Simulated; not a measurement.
# Ti2O (P-3m1) in the unnamed code: further runs

The runs below take Ti2O through single point, relaxation of cell and atoms, with revPBE+U, exchange-only PBE.

All numbers are computed with the unnamed code; they aren't measurements. Logs are shortened: lines on timing, memory, paths and dates and some standing lists are left out, and cuts for length are marked.

## Step 1: The structure

It takes space group P-3m1 (No. 164, trigonal). Conventional cell: a = 2.919 Å, b = 2.919 Å, c = 4.713 Å, α = 90.00°, β = 90.00°, γ = 120.00°. Around Ti (site symmetry 3m) lie 3 O at 2.14 Å. O (site symmetry -3m) has 6 Ti at 2.14 Å as nearest neighbours.

## Step 2: Single point, revPBE+U

Contents of run.py:

```python
import json

import ase.io
import numpy as np
from ase.calculators.calculator import CalculationFailed, Calculator
from ase.stress import full_3x3_to_voigt_6_stress
from ase.units import GPa

import dft as az

class DftCalculator(Calculator):
    implemented_properties = ["energy", "free_energy", "forces", "stress", "magmom"]

    def calculate(self, atoms, properties, system_changes):
        super().calculate(atoms, properties, system_changes)
        structure = atoms.copy()
        structure.set_constraint()
        structure.set_momenta(None)
        structure.set_masses(None)
        outcome = (
            az.Crystal.from_ase(structure)
            .calculation()
            .basis(xc_grid=2)
            .kpoints(10, 10, 6)
            .functional("revpbe")
            .pseudopotentials(kind="paw", source="jth")
            .hubbard(projectors="ortho-atomic")
            .hubbard("Ti", "d", u_eff=1.0)
            .scf(tolerance=2e-10)
            .occupations(method="gaussian", width=0.025)
            .forces()
            .stress()
            .run(threads=2)
        )
        if not outcome.report["converged"]:
            raise CalculationFailed("SCF not converged")
        report = outcome.report
        self.results = {
            "free_energy": report["lagrangian_ev"],
            "energy": report["lagrangian_ev"],
            "forces": np.array(report["forces_ev_ang"]),
            "stress": -GPa * full_3x3_to_voigt_6_stress(report["stress_gpa"]),
            "magmom": report["magnetization_mub"],
        }

np.set_printoptions(precision=5, suppress=True, linewidth=110)
atoms = ase.io.read("Ti2O.cif")
atoms.info.pop("occupancy", None)
atoms.calc = DftCalculator()
print(f"free energy {atoms.get_potential_energy():.6f} eV")
print("forces (eV/A)", atoms.get_forces(), sep="\n")
print("stress (GPa, Voigt, tension positive)", atoms.get_stress() / GPa, sep="\n")
print(f"moment {atoms.get_magnetic_moment():.4f} muB")
```

Contents of Ti2O.cif:

```cif
data_Ti2O
_cell_length_a 2.91940000
_cell_length_b 2.91940000
_cell_length_c 4.71300000
_cell_angle_alpha 90.00000000
_cell_angle_beta 90.00000000
_cell_angle_gamma 120.00000000
_space_group_name_H-M_alt 'P-3m1'
_space_group_name_Hall '-P 3 2"'
_space_group_IT_number 164
loop_
_space_group_symop_operation_xyz
'x,y,z'
'-x,-y,-z'
'-y,x-y,z'
'y,-x+y,-z'
'-x+y,-x,z'
'x-y,x,-z'
'y,x,-z'
'-y,-x,z'
'x-y,-y,-z'
'-x+y,y,z'
'-x,-x+y,-z'
'x,x-y,z'
loop_
_atom_site_label
_atom_site_type_symbol
_atom_site_symmetry_multiplicity
_atom_site_Wyckoff_symbol
_atom_site_fract_x
_atom_site_fract_y
_atom_site_fract_z
_atom_site_occupancy
Ti1 Ti 2 d 0.3333333333 0.6666666667 0.7212600000 1
O1 O 1 a 0.0000000000 0.0000000000 0.0000000000 1
```

Potentials or basis: JTH PAW.

Run with:

```console
> python run.py
```

The log of the run:

```text
DeckWarning: basis.ecutwfc = 1380 eV, auto-derived from the records' recommended cutoffs: set by O (normal level)
DeckWarning: pseudopotentials/Ti.paw: the checks of this Ti dataset prove no rule for summing its radial tables, as where they were carried onto another mesh than they were made on, and Gregory's rule is taken, under which a leading mesh point left out moves its sums only by what lay on the interval it spanned. That does not make them correct, and they differ from Quantum ESPRESSO's on this file; a re-export a fr [...]
DeckWarning: pseudopotentials/O.paw: the checks of this O dataset prove no rule for summing its radial tables, as where they were carried onto another mesh than they were made on, and Gregory's rule is taken, under which a leading mesh point left out moves its sums only by what lay on the interval it spanned. That does not make them correct, and they differ from Quantum ESPRESSO's on this file; a re-export a frac [...]
PlacementWarning: RAYON_NUM_THREADS=2 ignored (pool sized by the plan → 2); use plan(threads=…)
free energy -5574.234132 eV
forces (eV/A)
[[ 0.       0.       0.95349]
 [-0.      -0.      -0.95349]
 [ 0.       0.       0.     ]]
stress (GPa, Voigt, tension positive)
[-14.64892 -14.64892 -21.20924   0.       -0.        0.     ]
moment 0.0000 muB
```

engine_input.yaml:

```text
crystal:
  lattice:
    - [2.9194, 0.0, 0.0]
    - [-1.4596999999999993, 2.5282745638082904, 0.0]
    - [0.0, 0.0, 4.713]
  atoms:
    - { symbol: Ti, position: [0.3333333333, 0.6666666667, 0.72126] }
    - { symbol: Ti, position: [0.6666666667000002, 0.33333333330000003, 0.27874] }
    - { symbol: O, position: [0.0, 0.0, 0.0] }
basis:
  xc_grid: 2
kpoints:
  mp_grid:
    grid: [10, 10, 6]
hamiltonian:
  xc: revpbe
  pseudopotentials:
    kind: paw
    source: jth
  hubbard:
    sites:
      - { species: Ti, l: d, u_eff: 1.0 }
    projectors: ortho-atomic
scf:
  convergence:
    dr2_threshold: 2.0e-10
  occupations:
    method: gaussian
    width: 0.025
output:
  forces: true
  stress: true
```

Wall time 8.9 s (2 threads of Arm Neoverse V1, shared host); peak memory 0.83 GiB.

What came out:

```yaml
Free_energy: -5574.2341 eV
Pressure: 16.8 GPa
Largest_force: 0.953 eV/Å
```

Forces on the atoms (eV/Å):
```
Ti   0.000  0.000  0.953
Ti   0.000  0.000 -0.953
O    0.000  0.000  0.000
```

Eigenvalues of the final occupation matrices:
| site | spin | trace | eigenvalues |
| --- | --- | --- | --- |
| site 1 | 1 | 1.56 | 0.27 0.27 0.33 0.33 0.36 |
| site 2 | 1 | 1.56 | 0.27 0.27 0.33 0.33 0.36 |

Caveat: the potentials were made for another functional, which shifts forces and pressure.

## Step 3: Relaxation of cell and atoms, exchange-only PBE, collinear spin, antiferromagnetic start

Changes to run.py since step 2:

```diff
@@ -7,2 +7,4 @@
 from ase.units import GPa
+from ase.optimize import BFGS
+from ase.filters import FrechetCellFilter
 
@@ -24,9 +26,8 @@
             .basis(xc_grid=2)
-            .kpoints(10, 10, 6)
-            .functional("revpbe")
-            .pseudopotentials(kind="paw", source="jth")
-            .hubbard(projectors="ortho-atomic")
-            .hubbard("Ti", "d", u_eff=1.0)
-            .scf(tolerance=2e-10)
-            .occupations(method="gaussian", width=0.025)
+            .kpoints(9, 9, 5)
+            .functional(exchange="pbe", correlation="none")
+            .pseudopotentials(kind="paw", source="dft")
+            .spin("collinear")
+            .scf(extra_bands=4, tolerance=2e-10)
+            .occupations(method="cold", width=0.1)
             .forces()
@@ -48,8 +49,8 @@
 np.set_printoptions(precision=5, suppress=True, linewidth=110)
-atoms = ase.io.read("Ti2O.cif")
-atoms.info.pop("occupancy", None)
+atoms = ase.io.read("POSCAR", format="vasp")
+atoms.set_initial_magnetic_moments([1.0, -1.0, 0.0])
 atoms.calc = DftCalculator()
-print(f"free energy {atoms.get_potential_energy():.6f} eV")
-print("forces (eV/A)", atoms.get_forces(), sep="\n")
-print("stress (GPa, Voigt, tension positive)", atoms.get_stress() / GPa, sep="\n")
-print(f"moment {atoms.get_magnetic_moment():.4f} muB")
+BFGS(FrechetCellFilter(atoms)).run(fmax=0.01, steps=30)
+print(f"final energy {atoms.get_potential_energy():.6f} eV, volume {atoms.get_volume() / len(atoms):.4f} A^3/atom")
+print("stress (GPa)", atoms.get_stress() / GPa)
+print("cell (A)", atoms.cell[:], "scaled positions", atoms.get_scaled_positions(wrap=False), sep="\n")
```

Contents of POSCAR:

```
Ti2O
1.0
    2.9194000000      0.0000000000      0.0000000000
   -1.4597000000      2.5282745638      0.0000000000
    0.0000000000      0.0000000000      4.7130000000
Ti O
2 1
Direct
    0.3333333333      0.6666666667      0.7212600000
    0.6666666667      0.3333333333      0.2787400000
    0.0000000000      0.0000000000      0.0000000000
```

Potentials or basis: unnamed-code PAW earlier set.

Run with:

```console
> python run.py
```

It took 2.9 min on 2 threads of Arm Neoverse V1, shared host; peak memory 0.65 GiB.

The run converged. Its results:

```yaml
Free_energy: -5510.0824 eV
Relaxed_volume: 13.70 Å³/atom
Relaxed_cell: a = 3.076 Å, b = 3.076 Å, c = 5.016 Å, α = 90.00°, β = 90.00°, γ = 120.00°
Space_group_after_relaxing_to_0.05_Å: P-3m1 (No. 164)
Energy_gained_by_relaxing: 192.1 meV/atom
Ionic_steps: 8
Pressure_after_relaxing: 0.0 GPa
Net_moment: 0.00 μB per cell
Absolute_moment: 0.00 μB per cell
```

The path:
```
step  energy change (eV)  largest force (eV/Å)  pressure (GPa)  volume (Å³)
   1              0.0000                0.5797           32.81        34.79
   2             -0.2230                0.3458           24.30        35.99
   3             -0.5658                0.0130            3.51        40.11
   4             -0.5759                0.0394            0.56        40.93
   5             -0.5762                0.0338            0.06        41.08
   6             -0.5762                0.0246           -0.01        41.10
   7             -0.5763                0.0026           -0.05        41.11
   8             -0.5763                0.0014           -0.01        41.10
```

Final structure:
```cif
data_structure
_symmetry_space_group_name_H-M 'P 1'
_symmetry_Int_Tables_number 1
_cell_length_a 3.0758
_cell_length_b 3.0758
_cell_length_c 5.0157
_cell_angle_alpha 90.000
_cell_angle_beta 90.000
_cell_angle_gamma 120.000
_cell_volume 41.10
loop_
_atom_site_label
_atom_site_type_symbol
_atom_site_fract_x
_atom_site_fract_y
_atom_site_fract_z
_atom_site_occupancy
Ti1 Ti 0.33333 0.66667 0.72749 1
Ti2 Ti 0.66667 0.33333 0.27251 1
O1 O 0.00000 0.00000 0.00000 1
```

Caveat: the potentials were made for another functional, which shifts forces and pressure; the volume moved by over 15 %; the starting moments weren't kept.
